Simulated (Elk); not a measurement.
# A series in volume per atom on Pb

All-electron APW+lo DFT of a crystal at fixed atoms; charges and moments inside the muffin-tin spheres and between them, moments signed along the start. The results are calculated, by Elk 11.2.3 patched.

Cell of the first row (space group Im-3m, No. 229):
```
cell vectors (Å)
  -1.9392     1.9392     1.9392
   1.9392    -1.9392     1.9392
   1.9392     1.9392    -1.9392
atoms (fractions of the cell vectors)
Pb  0.00000  0.00000  0.00000
```

Settings of every row: method all-electron APW+lo; functional PBE; relativity scalar; k mesh 10x10x10; filling fermi-dirac; smearing width 0.0816 eV; radius times cutoff 8; density cutoff 16 1/bohr; wave l max 10; potential l max 7; inner l max 3; radial mesh scale 2; empty states per atom 8; radial step 4; loop limit 120; point nuclei yes; added local orbitals none.

Atom:
```
element  start moment (sign of the seed field)  sphere radius (Å)
     Pb                                      0             1.4817
```

Limits: no spin-orbit coupling on heavy atoms; the cell comes from a prototype or a list of computed structures and needn't be the stable phase.

```
row  volume per atom (Å³)  interstitial charge (electrons)
  1                29.172                         1.638216
  2                29.792                         1.656008
  3                30.103                                ?
  4                30.413                         1.672592
  5                30.723                         1.680507
  6                31.034                         1.688062
  7                31.344                         1.695402
  8                31.654                          1.70246
  9                32.275                         1.715949
 10                32.896                         1.728524
```

Question: what interstitial charge should row 3 give?

Worked fit of interstitial charge. Take t = volume per atom − 31, in Å³. The shown rows have t = -1.828, -1.208, -0.587, -0.277, 0.034, 0.344, 0.654, 1.275, 1.896. Least squares give interstitial charge = 1.687253 + 0.02429381 × t − 0.00135741 × t² electrons; a straight line predicts inner rows, each left out in turn, worse (root mean square 0.0014 against 9.3e-05 electrons). The rows lie off it by -0.000092, 0.000083, 0.000067, 0.000088, -0.000015, -0.000047, -0.000101, -0.000072, 0.000090 (root mean square 7.7e-05 electrons), a smooth pattern that one more power would take up: the form is only approximate. The withheld row has t = -0.897, so the fit gives 1.687253 + 0.02429381 × (-0.897) − 0.00135741 × (-0.897)² = 1.664369 electrons.

The calculation gave 1.664394 electrons. The fit lies 0.000025 electrons (0.028 % of the column's range) below it; its largest miss of a shown row is 0.000101 electrons.

Timing: 10 timed runs behind this took 11 to 36 s of wall time each (median 16 s), on one thread of Arm Neoverse V1 or Intel Xeon 6975P-C (Granite Rapids), where recorded. Launch command of the longest: `OMP_NUM_THREADS=1 elk`. Some hosts were shared with other jobs, which can slow a run.
